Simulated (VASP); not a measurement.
Runs of VASP 6.6.1 on SrCoO3. The structure is cubic, space group Pm-3m (No. 221). Conventional cell: a = 3.829 Å, b = 3.829 Å, c = 3.829 Å, α = 90.00°, β = 90.00°, γ = 90.00°. Sr (site symmetry m-3m) has 12 O at 2.71 Å as nearest neighbours. Co (site symmetry m-3m) is surrounded by 6 O at 1.91 Å. Around O (site symmetry 4/mmm) lie 2 Co at 1.91 Å. 

```csv
task,level,potentials or basis,spin,cell,k mesh,cutoff (eV),smearing,gap on the mesh (eV),pressure (GPa),moment (μB)
single point,PBE,"VASP PAW PBE potentials, release 64 (Sr_sv, Co, O)","collinear, ferromagnetic start","atoms moved at random, drawn with an rms of 0.05 Å",7 × 7 × 7,520,fermi-dirac 0.05 eV,none,1.6,2.77
band structure,vdW-DF,"VASP PAW PBE potentials, release 64 (Sr_sv_GW, Co_GW, O_GW)","collinear, random start",as given,7 × 7 × 7,550,fermi-dirac 0.05 eV,-,(b),2.23
single point,PBE+TS-HI,"VASP PAW PBE potentials, release 64 (Sr_sv, Co, O)","non-collinear, ferromagnetic start",volume scaled by 0.96,5 × 5 × 5,520,tetrahedron,none,1.2,2.02
single point,PBE,"VASP PAW PBE potentials, release 64 (Sr_sv, Co, O)","collinear, ferromagnetic start",as given,7 × 7 × 7,520,fermi-dirac 0.05 eV,none,1.4,(a)
```

Problem. Fill in the values left out.

Solution. (a) 2.78; (b) 5.1.

Caveats: a cell with one magnetic atom can't hold antiferromagnetic order, which such compounds often take; semilocal functionals often make such compounds metallic where correlation or magnetic order opens a gap, which also shifts bond lengths; the PAW data sets were made with another functional, which shifts forces and pressure a little (some runs); pairwise dispersion overbinds metals, which lowers pressure and volume (some runs); tetrahedron occupations give inexact forces and stress in metals (some runs).

A k mesh can miss the band edges, and the runs leave out spin-orbit coupling on Sr.

A gap of «none» marks a metal or a gap under the smearing width.

Cost: 4 timed runs behind this (inputs of 5 atoms) needed 69 s to 8.7 min of wall time each, on one MPI rank of Intel Xeon Platinum 8488C (Sapphire Rapids) or Intel Xeon Platinum 8559C (Emerald Rapids). For example: vdW-DF band structure, 2.9 min; PBE single point (2 runs), 69 s to 8.7 min each. Launch command of the longest: `mpirun -np 1 vasp_std > vasp.out`. The times give a sense of scale, and aren't a controlled comparison. The hosts were shared with other jobs, which can slow a run.
